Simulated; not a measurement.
The system is GdPd3.

```
Gd Pd
1.0
     4.08000    0.00000    0.00000
     0.00000    4.08000    0.00000
     0.00000    0.00000    4.08000
Gd Pd
1 3
Direct
  0.00000 0.00000 0.00000
  0.50000 0.50000 0.00000
  0.50000 0.00000 0.50000
  0.00000 0.50000 0.50000
```

Base run:

| Quantity | Value |
| --- | --- |
| Program | unnamed code |
| Functional | PBEsol |
| Potentials or basis | built-in PAW |
| Cutoff | 420 eV (not typed: the program's choice for these potentials) |
| k mesh | 7 × 7 × 7 |
| Occupations | fermi-dirac, width 0.05 eV |
| Spin | no spin polarisation |

Its results: band gap on the k mesh none (metal or under the smearing width); pressure -2.8 GPa.

Task: The run is repeated on the same cell with these changes: spin from no spin polarisation to collinear spin, random start. What comes out?

Result: Band gap on the k mesh none (metal or under the smearing width); pressure -0.8 GPa; net moment 7.05 μB per cell; site moments Gd +6.92; Pd +0.01 μB.

Caveats: without U or exact exchange the f levels are misplaced, which can close gaps and shift moments and volumes; the PAW data sets come from PBE, with cores solved anew for the run's functional, which leaves a small shift of forces and pressure; spin-orbit coupling is left out, which moves the levels of the heavy elements (some runs).

Cost: of two timed runs behind this (PBEsol single point; inputs of 4 atoms), the shorter needed 2.3 s of wall time and the longer 9.5 s, on 2 threads of Arm Neoverse V1. Launch command: `dft run input.yaml --threads 2 --pin off --max-ram 5632MiB --backend cpu --events-out ev --progress --plain --runs-dir out`. The hosts were shared, and the program was a development build.
